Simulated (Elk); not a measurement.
# BiTe (P1) in Elk: convergence with rgkmax

Aim: find how far rgkmax must go before the results for BiTe settle, at LDA. This setting moves, with any that are tied to it; all else stays.

Program: Elk 11.2.3 (patched build). These are calculated values, not measurements. Logs are shortened: lines on timing, memory, paths and dates and some standing lists are left out, and cuts for length are marked.

## Step 1: The cell of the first run

The typed cell holds 2 atoms: a = 4.575 Å, b = 4.575 Å, c = 4.575 Å, α = 60.00°, β = 60.00°, γ = 60.00°.

The cell isn't the ideal one: atoms moved at random, drawn with an rms of 0.05 Å.

## Step 2: With rgkmax 4

The input, elk.in:

```
tasks
  0

xctype
  3

rgkmax
  4

gmaxvr
  14.0

lmaxapw
  9

lmaxo
  8

nrmtscf
  1.5

nempty
  8

epspot
  1e-06

epsengy
  1e-05

maxscl
  120

stype
  3

swidth
  0.001837466

tforce
  .true.

sppath
  './'

avec
  0.00000000000 6.11326401316 6.11326401316
  6.11326401316 0.00000000000 6.11326401316
  6.11326401316 6.11326401316 0.00000000000

atoms
  2
  'Bi.in'
  1
  0.0023510000 -0.0068530000 -0.0086060000   0.000 0.000 0.000
  'Te.in'
  1
  0.5012870000 0.5059220000 0.4880780000   0.000 0.000 0.000

ngridk
  5 5 5
```

The input, Bi.in:

```
 'Bi'                                       : spsymb
 'bismuth'                                  : spname
  -83.0000                                  : spzn
   380947.9285                              : spmass
  0.219529E-06    2.8000    49.7254    700    : rminsp, rmt, rmaxsp, nrmt
  24                                        : nstsp
   1   0   1   2.00000  T                   : nsp, lsp, ksp, occsp, spcore
   2   0   1   2.00000  T
   2   1   1   2.00000  T
   2   1   2   4.00000  T
   3   0   1   2.00000  T
   3   1   1   2.00000  T
   3   1   2   4.00000  T
   3   2   2   4.00000  T
   3   2   3   6.00000  T
   4   0   1   2.00000  T
   4   1   1   2.00000  T
   4   1   2   4.00000  T
   4   2   2   4.00000  T
   4   2   3   6.00000  T
   4   3   3   6.00000  T
   4   3   4   8.00000  T
   5   0   1   2.00000  T
   5   1   1   2.00000  T
   5   1   2   4.00000  T
   5   2   2   4.00000  F
   5   2   3   6.00000  F
   6   0   1   2.00000  F
   6   1   1   1.00000  F
   6   1   2   2.00000  F
   1                                        : apword
    0.1500   0  F                           : apwe0, apwdm, apwve
   0                                        : nlx
   5                                        : nlorb
   0   2                                    : lorbl, lorbord
    0.1500   0  F                           : lorbe0, lorbdm, lorbve
    0.1500   1  F
   1   2                                    : lorbl, lorbord
    0.1500   0  F                           : lorbe0, lorbdm, lorbve
    0.1500   1  F
   2   2                                    : lorbl, lorbord
    0.1500   0  F                           : lorbe0, lorbdm, lorbve
    0.1500   1  F
   2   2                                    : lorbl, lorbord
    0.1500   0  F                           : lorbe0, lorbdm, lorbve
   -0.9498   0  T
   0   2                                    : lorbl, lorbord
    0.1500   0  F                           : lorbe0, lorbdm, lorbve
   -0.5393   0  T
```

The input, Te.in:

```
 'Te'                                       : spsymb
 'tellurium'                                : spname
  -52.0000                                  : spzn
   232600.5708                              : spmass
  0.277350E-06    2.6000    40.9670    600    : rminsp, rmt, rmaxsp, nrmt
  17                                        : nstsp
   1   0   1   2.00000  T                   : nsp, lsp, ksp, occsp, spcore
   2   0   1   2.00000  T
   2   1   1   2.00000  T
   2   1   2   4.00000  T
   3   0   1   2.00000  T
   3   1   1   2.00000  T
   3   1   2   4.00000  T
   3   2   2   4.00000  T
   3   2   3   6.00000  T
   4   0   1   2.00000  T
   4   1   1   2.00000  T
   4   1   2   4.00000  T
   4   2   2   4.00000  F
   4   2   3   6.00000  F
   5   0   1   2.00000  F
   5   1   1   2.00000  F
   5   1   2   2.00000  F
   1                                        : apword
    0.1500   0  F                           : apwe0, apwdm, apwve
   0                                        : nlx
   5                                        : nlorb
   0   2                                    : lorbl, lorbord
    0.1500   0  F                           : lorbe0, lorbdm, lorbve
    0.1500   1  F
   1   2                                    : lorbl, lorbord
    0.1500   0  F                           : lorbe0, lorbdm, lorbve
    0.1500   1  F
   2   2                                    : lorbl, lorbord
    0.1500   0  F                           : lorbe0, lorbdm, lorbve
    0.1500   1  F
   2   2                                    : lorbl, lorbord
    0.1500   0  F                           : lorbe0, lorbdm, lorbve
   -1.5022   0  T
   0   2                                    : lorbl, lorbord
    0.1500   0  F                           : lorbe0, lorbdm, lorbve
   -0.5594   0  T
```

Potentials or basis: APW+lo.

Started as:

```bash
> OMP_NUM_THREADS=4 elk
```

INFO.OUT:

```text
┌─────────────────────────┐
│ Elk code version 11.2.3 │
└─────────────────────────┘

All units are atomic (Hartree, Bohr, etc.)

┌─────────────────────────────────────────────────┐
│ Ground-state run starting from atomic densities │
└─────────────────────────────────────────────────┘

Lattice vectors :
   0.000000000       6.113264013       6.113264013
   6.113264013       0.000000000       6.113264013
   6.113264013       6.113264013       0.000000000

Reciprocal lattice vectors :
 -0.5138977552      0.5138977552      0.5138977552
  0.5138977552     -0.5138977552      0.5138977552
  0.5138977552      0.5138977552     -0.5138977552

Unit cell volume      :    456.9297674
Brillouin zone volume :   0.5428628886

Muffin-tin inner radius fraction :   0.1000000000E-01

Nuclei treated as point charges

Species : 1 (Bi)
 parameters loaded from : Bi.in
 name : bismuth
 nuclear charge    :   -83.00000000
 electronic charge :    83.00000000
 atomic mass :    380947.9285
 muffin-tin radius :    2.800000000
 number of radial points in muffin-tin :   1049
 inner part over the whole radius :   0.9974849821E-02
 number on inner part of muffin-tin    :    761
 approximate nuclear radius :   0.1052171418E-03
 number of mesh points to nuclear radius :    412
 atomic positions (lattice), magnetic fields (Cartesian) :
  1 :   0.00000000  0.00000000  0.00000000    0.00000000  0.00000000  0.00000000

Species : 2 (Te)
 parameters loaded from : Te.in
 name : tellurium
 nuclear charge    :   -52.00000000
 electronic charge :    52.00000000
 atomic mass :    232600.5708
[... 170 lines left out ...]

Energies :
 Fermi                       :     0.18145756532999
 sum of occupied eigenvalues :     -17497.244338888
 electron kinetic            :      32406.422773818
 core electron kinetic       :      32085.998859107
 Coulomb                     :     -60209.745231675
 Coulomb potential           :     -49163.467611607
 nuclear-nuclear             :     -2183.1509924807
 electron-nuclear            :     -66927.823721935
 Madelung                    :     -35628.011425872
 xc potential                :     -740.19950109914
 exchange                    :     -543.93301483700
 correlation                 :     -13.733463635390
 electron entropic           :    -0.73407170600930E-03
 total energy                :     -28360.989670401
[... 9 lines left out ...]
Charges :
 core                        :    104.0000000
 valence                     :    31.00000000
 interstitial                :    4.386803582
 muffin-tins (core leakage)
  species : 1 (Bi)
   atom 1                    :    80.96239002     (  0.7025685221E-03)
  species : 2 (Te)
   atom 1                    :    49.65080640     (  0.4102520082E-03)
 total in muffin-tins        :    130.6131964
 total calculated charge     :    134.9988990
 total charge                :    135.0000000
 error                       :   0.1101008762E-02

RMS change in Kohn-Sham potential (target) :   0.9379723092E-08 (  0.1000000000E-05)
Absolute change in total energy (target)   :   0.6377686077E-05 (  0.1000000000E-04)

Convergence targets achieved

┌──────────────────┐
│ Loop number : 16 │
└──────────────────┘

Energies :
 Fermi                       :     0.18145756131848
 sum of occupied eigenvalues :     -17497.244339411
 electron kinetic            :      32406.422773597
 core electron kinetic       :      32085.998859022
 Coulomb                     :     -60209.745231533
 Coulomb potential           :     -49163.467611558
 nuclear-nuclear             :     -2183.1509924807
 electron-nuclear            :     -66927.823721693
 Madelung                    :     -35628.011425754
 xc potential                :     -740.19950144952
 exchange                    :     -543.93301483433
 correlation                 :     -13.733463635243
 electron entropic           :    -0.73407170268064E-03
 total energy                :     -28360.989670477
[... 9 lines left out ...]
Charges :
 core                        :    104.0000000
 valence                     :    31.00000000
 interstitial                :    4.386803586
 muffin-tins (core leakage)
  species : 1 (Bi)
   atom 1                    :    80.96239001     (  0.7025685228E-03)
  species : 2 (Te)
   atom 1                    :    49.65080640     (  0.4102520108E-03)
 total in muffin-tins        :    130.6131964
 total calculated charge     :    134.9988990
 total charge                :    135.0000000
 error                       :   0.1101008765E-02

┌──────────────────────────────┐
│ Self-consistent loop stopped │
└──────────────────────────────┘

Warning : core states of species 1 leak from the muffin-tin :   0.7025685228E-03

Warning : core states of species 2 leak from the muffin-tin :   0.4102520108E-03

Wrote STATE.OUT

Warning : forces can be off the total's slope at a low rgkmax or by a GGA

Forces :
 species :    1 (Bi)
  atom :    1
   Hellmann-Feynman          :     0.02546897   -0.00526774    0.02163575
   IBS                       :    -0.02321754    0.00422268   -0.01885215
   total force               :     0.00225143   -0.00104506    0.00278360
   total magnitude           :     0.00372955
 species :    2 (Te)
  atom :    1
   Hellmann-Feynman          :    -0.03327067    0.01452381   -0.04031414
   IBS                       :     0.03101924   -0.01347875    0.03753054
   total force               :    -0.00225143    0.00104506   -0.00278360
   total magnitude           :     0.00372955
```

stdout:

```text
┌─────────────────────────────────┐
│ Elk code version 11.2.3 started │
└─────────────────────────────────┘

┌──────────────────┐
│ Current task : 0 │
└──────────────────┘

Info(findsymcrys): atomic basis shift (lattice) :
  0.9976490000      0.6853000000E-02  0.8606000000E-02
See GEOMETRY.OUT for new atomic positions

┌──────────────────┐
│ Elk code stopped │
└──────────────────┘
```

EQATOMS.OUT:

```text
Species :    1 (Bi)
 atom    1 is equivalent to atom(s)
   1

Species :    2 (Te)
 atom    1 is equivalent to atom(s)
   1
```

It took 22 s on 4 threads of Arm Neoverse V1, shared host; peak memory 0.13 GiB.

Results:

```yaml
Free_energy: -771741.8442 eV
Largest_force: 0.192 eV/Å
Band_gap_on_the_k_mesh: none (metal or under the smearing width)
Density_of_states_at_the_Fermi_level: 2.70 states/eV per cell
```

## Step 3: With rgkmax 5

elk.in: that of step 2 with these lines changed.

```diff
@@ -7,3 +7,3 @@
 rgkmax
-  4
+  5
```

Bi.in is that of step 2.

Te.in is that of step 2.

Potentials or basis: APW+lo.

Started as:

```bash
> OMP_NUM_THREADS=4 elk
```

Run time: 23 s. Hardware: 4 threads of Arm Neoverse V1, shared host; peak memory 0.13 GiB.

What came out:

```
Free energy                          : -771747.9625 eV
Largest force                        : 0.160 eV/Å
Band gap on the k mesh               : none (metal or under the smearing width)
Density of states at the Fermi level : 2.02 states/eV per cell
```

## Step 4: With rgkmax 6

elk.in: that of step 3 with these lines changed.

```diff
@@ -7,3 +7,3 @@
 rgkmax
-  5
+  6
```

Bi.in is that of step 3.

Te.in is that of step 3.

Started as:

```bash
> OMP_NUM_THREADS=4 elk
```

It took 25 s on 4 threads of Arm Neoverse V1, shared host; peak memory 0.14 GiB.

Results:

```yaml
Free_energy: -771750.4458 eV
Largest_force: 0.159 eV/Å
Band_gap_on_the_k_mesh: none (metal or under the smearing width)
Density_of_states_at_the_Fermi_level: 2.05 states/eV per cell
```

## Step 5: With rgkmax 7

elk.in: that of step 4 with these lines changed.

```diff
@@ -7,3 +7,3 @@
 rgkmax
-  6
+  7
```

Bi.in is that of step 4.

Te.in is that of step 4.

Started as:

```bash
> OMP_NUM_THREADS=4 elk
```

It took 31 s on 4 threads of Arm Neoverse V1, shared host; peak memory 0.14 GiB.

Results:

```yaml
Free_energy: -771751.3571 eV
Largest_force: 0.159 eV/Å
Band_gap_on_the_k_mesh: none (metal or under the smearing width)
Density_of_states_at_the_Fermi_level: 2.05 states/eV per cell
```

## Step 6: With rgkmax 8

elk.in: that of step 5 with these lines changed.

```diff
@@ -7,3 +7,3 @@
 rgkmax
-  7
+  8
```

Bi.in is that of step 5.

Te.in is that of step 5.

Potentials or basis: APW+lo.

Started as:

```bash
> OMP_NUM_THREADS=4 elk
```

Run time: 41 s. Hardware: 4 threads of Arm Neoverse V1, shared host; peak memory 0.15 GiB.

What came out:

```
Free energy                          : -771751.6540 eV
Largest force                        : 0.160 eV/Å
Band gap on the k mesh               : none (metal or under the smearing width)
Density of states at the Fermi level : 2.05 states/eV per cell
```

## Step 7: With rgkmax 9

elk.in: that of step 6 with these lines changed.

```diff
@@ -7,3 +7,3 @@
 rgkmax
-  8
+  9
```

Bi.in is that of step 6.

Te.in is that of step 6.

Started as:

```bash
> OMP_NUM_THREADS=4 elk
```

Run time: 57 s. Hardware: 4 threads of Arm Neoverse V1, shared host; peak memory 0.16 GiB.

What came out:

- Free energy: -771751.7408 eV
- Largest force: 0.160 eV/Å
- Band gap on the k mesh: none (metal or under the smearing width)
- Density of states at the Fermi level: 2.05 states/eV per cell

## Step 8: With rgkmax 10

elk.in: that of step 7 with these lines changed.

```diff
@@ -7,3 +7,3 @@
 rgkmax
-  9
+  10
```

Bi.in is that of step 7.

Te.in is that of step 7.

Started as:

```bash
> OMP_NUM_THREADS=4 elk
```

It took 88 s on 4 threads of Arm Neoverse V1, shared host; peak memory 0.19 GiB.

Results (log left out):

```yaml
Free_energy: -771751.7631 eV
Largest_force: 0.160 eV/Å
Band_gap_on_the_k_mesh: none (metal or under the smearing width)
Density_of_states_at_the_Fermi_level: 2.05 states/eV per cell
```

## Step 9: With rgkmax 11

elk.in: that of step 8 with these lines changed.

```diff
@@ -7,3 +7,3 @@
 rgkmax
-  10
+  11
```

Bi.in is that of step 8.

Te.in is that of step 8.

Potentials or basis: APW+lo.

Started as:

```bash
> OMP_NUM_THREADS=4 elk
```

Wall time 2.4 min (4 threads of Arm Neoverse V1, shared host); peak memory 0.23 GiB.

It converged, with:

| Item | Value |
| --- | --- |
| Free energy | -771751.7689 eV |
| Largest force | 0.160 eV/Å |
| Band gap on the k mesh | none (metal or under the smearing width) |
| Density of states at the Fermi level | 2.05 states/eV per cell |

## Step 10: Summary

```tsv
rgkmax	energy less the tightest run, at zero smearing (meV/atom)	largest force (eV/Å)	SCF cycles	CPU time (s)	peak memory (GiB)
4	4963.58	0.192	16	83	0.13
5	1903.13	0.160	16	86	0.13
6	661.53	0.159	16	95	0.14
7	205.88	0.159	17	120	0.14
8	57.44	0.160	17	160	0.15
9	14.04	0.160	17	220	0.16
10	2.91	0.160	16	340	0.19
11	0.00	0.160	15	560	0.23
```

Against the tightest run, the largest force stays within 0.005 eV/Å from 5 on. Not settled before the last step: the energy (to 1 meV/atom). The tightest run that finished is the yardstick and may itself not be fully converged.

Caveats: with lmaxo under 10 this program's forces and energies of distorted or low-symmetry cells aren't converged; spin-orbit coupling is left out, which moves the levels of the heavy elements; some core charge leaks from the spheres.
